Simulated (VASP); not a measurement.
**TiS: relaxation of cell and atoms with PBEsol**

The system is TiS.

```xyz
2
Lattice="3.2672 0.0000 0.0000 -1.6336 2.8295 0.0000 0.0000 0.0000 3.2171" Properties=species:S:1:pos:R:3 pbc="T T T"
Ti    1.6336    0.9432    0.0000
S     0.0000    0.0000    1.6085
```

The cell comes from a database or a generator and needn't be the stable form of this composition.

| Property | Result |
| --- | --- |
| Program | VASP 6.6.1 |
| Task | relaxation of cell and atoms |
| Functional | PBEsol |
| Potentials or basis | VASP PAW PBE potentials, release 64 (Ti_sv, S) |
| Cutoff | 600 eV |
| k mesh | 9 × 9 × 8 |
| Occupations | fermi-dirac, width 0.05 eV |
| Spin | no spin polarisation |
| Target pressure | 5 GPa |
| Further INCAR settings | ALGO = Normal; EDIFF = 1e-06; IBRION = 2; EDIFFG = -0.005; NSW = 60; ISIF = 3 |
| Target pressure | 5 GPa |

```yaml
Relaxed_volume: 13.90 Å³/atom
Relaxed_cell: a = 3.186 Å, b = 3.186 Å, c = 3.163 Å, α = 90.00°, β = 90.00°, γ = 120.00°
Space_group_after_relaxing_to_0.05_Å: P-6m2 (No. 187)
Energy_change_on_relaxing_the_enthalpy_is_what_falls: -2.5 meV/atom
Ionic_steps: 7
Pressure_after_relaxing: 5.0 GPa
Band_gap_on_the_k_mesh: none (metal or under the smearing width)
```

The path:
```csv
step,energy change (eV),largest force (eV/Å),pressure (GPa),volume (Å³)
1,0.0000,0.0000,-5.34,29.74
2,0.1576,0.0000,21.16,25.80
3,-0.0064,0.0000,4.80,27.90
4,-0.0053,0.0000,4.95,27.86
5,-0.0052,0.0000,5.01,27.82
6,-0.0049,0.0000,4.96,27.81
7,-0.0049,0.0000,5.01,27.81
```

Final structure:
```
Ti S
1.0
     3.18620    0.00000    0.00000
    -1.59310    2.75933    0.00000
     0.00000    0.00000    3.16312
Ti S
1 1
Cartesian
  1.5931 0.9198 0.0000
  0.0000 0.0000 1.5816
```

Levels at points of the mesh, in eV from the Fermi level:
```tsv
k point	band 7	band 8	band 9	band 10	band 11	band 12
(0.00, 0.00, 0.00)	-3.16	-2.74	-2.38	1.43	1.43	2.94
(0.00, 0.00, 0.50)	-2.59	-2.59	-0.06	-0.06	1.86	2.05
```

Run time: 87 s on 1 thread of Intel(R) Xeon(R) Platinum 8559C (Emerald Rapids) (shared host), peak memory 0.18 GiB.

Caveat: the cell is relaxed towards a set pressure, so the enthalpy falls and the energy may rise; the PAW data sets were made with another functional, which shifts forces and pressure a little.
